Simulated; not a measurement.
**Two inputs for KMo3S3**

This input was run with an electronic-structure code:

```yaml
crystal:
  lattice:
    - [8.859091163, 0.0, 0.0]
    - [-4.4295455815, 7.6721980016, 0.0]
    - [0.0, 0.0, 4.42262273]
  atoms:
    - { symbol: K, position: [0.3333333333, 0.6666666667, 0.75] }
    - { symbol: K, position: [0.6666666667, 0.3333333333, 0.25] }
    - { symbol: Mo, position: [0.03246174, 0.84677582, 0.75] }
    - { symbol: Mo, position: [0.81431408, 0.96753826, 0.75] }
    - { symbol: Mo, position: [0.15322418, 0.18568592, 0.75] }
    - { symbol: Mo, position: [0.96753826, 0.15322418, 0.25] }
    - { symbol: Mo, position: [0.18568592, 0.03246174, 0.25] }
    - { symbol: Mo, position: [0.84677582, 0.81431408, 0.25] }
    - { symbol: S, position: [0.35234975, 0.06399598, 0.75] }
    - { symbol: S, position: [0.71164623, 0.64765025, 0.75] }
    - { symbol: S, position: [0.93600402, 0.28835377, 0.75] }
    - { symbol: S, position: [0.64765025, 0.93600402, 0.25] }
    - { symbol: S, position: [0.28835377, 0.35234975, 0.25] }
    - { symbol: S, position: [0.06399598, 0.71164623, 0.25] }
kpoints:
  mp_grid: { grid: [5, 5, 8] }
scf:
  occupations: { method: fermi_dirac, width: 0.05 }
  n_extra_bands: 16
hamiltonian:
  xc: pbe
  pseudopotentials: { kind: paw }
output:
  forces: true
  stress: true
  populations: true
  efg:
    quadrupole_moments_barn: { K: 0.0603, Mo: -0.022, S: -0.0694 }
    contact_densities: true
basis:
  ecutrho_ratio: 8
```

```sh
dft run input.yaml --threads 1 --pin off --max-ram 2560MiB --backend cpu --events-out ev --progress --plain --runs-dir out
```

It converged. Of its output the block on the nuclei alone is shown, without the SCF iterations, energies, forces and stress (one atom of each set):

```
--- PAW observables at the nuclei: V_zz in 10²¹ V/m², potentials from the cell's mean, atoms counted from 1 ---
  atom   1  K  V_zz =    +0.674724   η = 0.0000   by run symmetry: allowed   C_q = +0.9838 MHz
            electrostatic potential = -2068.872906 V   contact ρ = 34766.943214 e/Å³
  atom   3  Mo V_zz =    +6.649523   η = 0.8155   by run symmetry: allowed   C_q = -3.5373 MHz
            electrostatic potential = -6350.840949 V   contact ρ = 595258.098307 e/Å³
  atom   9  S  V_zz =    -2.989550   η = 0.0293   by run symmetry: allowed   C_q = +5.0167 MHz
            electrostatic potential = -1635.597016 V   contact ρ = 19767.011011 e/Å³
```

Problem. Can these gradients be trusted, and how do they compare with a run on standard settings?

Solution. They agree with the standard run. Against the standard input the change is `basis.ecutrho_ratio`: not typed → 8; `scf.n_extra_bands`: not typed → 16. A site carries the number of its first atom; V_zz in 10²¹ V/m².

```json
{"site": "K", "V_zz standard": "0.68", "η standard": "0.00", "V_zz here": "0.67", "η here": "0.00"}
{"site": "Mo", "V_zz standard": "6.65", "η standard": "0.82", "V_zz here": "6.65", "η here": "0.82"}
{"site": "S", "V_zz standard": "-2.99", "η standard": "0.03", "V_zz here": "-2.99", "η here": "0.03"}
```

No V_zz moves by more than 0.01. SCF iterations: 7 and 7.

On the reference run: The largest force is 0.4 eV/Å, so the atoms aren't at the calculated equilibrium and relaxing them would move these values. With no gap above 0.1 eV, as in a metal, the gradients can converge slowly in k. Without spin–orbit coupling (the program notes it for Mo) the gradients can shift by some per cent, and by up to a factor of two, as the program warns.

Run times: two timed runs behind this (inputs of 14 atoms) took 57 s of wall time each, on one thread of Arm Neoverse V2. The hosts were shared with other jobs. The program was a development build.
